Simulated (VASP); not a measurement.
Runs of VASP 6.6.1 on CoO. It takes space group I4/mmm (No. 139, tetragonal). The conventional cell has a = 3.016 Å, b = 3.016 Å, c = 4.215 Å, α = 90.00°, β = 90.00°, γ = 90.00°. Co (site symmetry 4/mmm) is surrounded by 6 O at 2.11 to 2.13 Å. O (site symmetry 4/mmm) has 6 Co at 2.11 to 2.13 Å as nearest neighbours. 

| spin | U | further INCAR settings | gap on the mesh (eV) | pressure (GPa) | moment (μB) |
| --- | --- | --- | --- | --- | --- |
| collinear, random start | Co d U = 3 eV | ALGO = Normal; EDIFF = 1e-06 | none | -16.5 | 3.00 |
| collinear, zero start | Co d U = 7 eV | ALGO = Normal; EDIFF = 1e-07 | none | -36.3 | 0.00 |
| collinear, random start | Co d U = 7 eV | ALGO = Fast; EDIFF = 1e-07 | none | -18.5 | 3.00 |
| collinear, ferromagnetic start | Co d U = 7 eV | ALGO = Normal; EDIFF = 1e-06 | none | (a) | 3.00 |
| collinear, ferromagnetic start | Co d U = 3 eV | ALGO = Normal; EDIFF = 1e-06 | none | -16.4 | 3.00 |

Alike in all rows: task single point; level LDA+U; potentials or basis VASP PAW LDA potentials, release 64 (Co, O); cell as given; k mesh 9 × 9 × 9; cutoff (eV) 520; smearing gaussian 0.05 eV.

**Question.** Fill in the values left out.

**Answer.** (a) -18.6.

Caveats: a cell with one magnetic atom can't hold antiferromagnetic order, which such compounds often take (some runs); the pressure on the cell as given is tens of GPa (some runs).

A gap of «none» marks a metal or a gap under the smearing width.

Runs at the PBE level aren't shown here.

Run times: 5 timed runs behind this (LDA+U single point; inputs of 2 atoms) needed 28 to 52 s of wall time each (median 44 s), on one MPI rank of Intel Xeon Platinum 8375C (Ice Lake). Launch command: `mpirun -np 1 vasp_std > vasp.out`. The hosts were shared, so the times are rough.
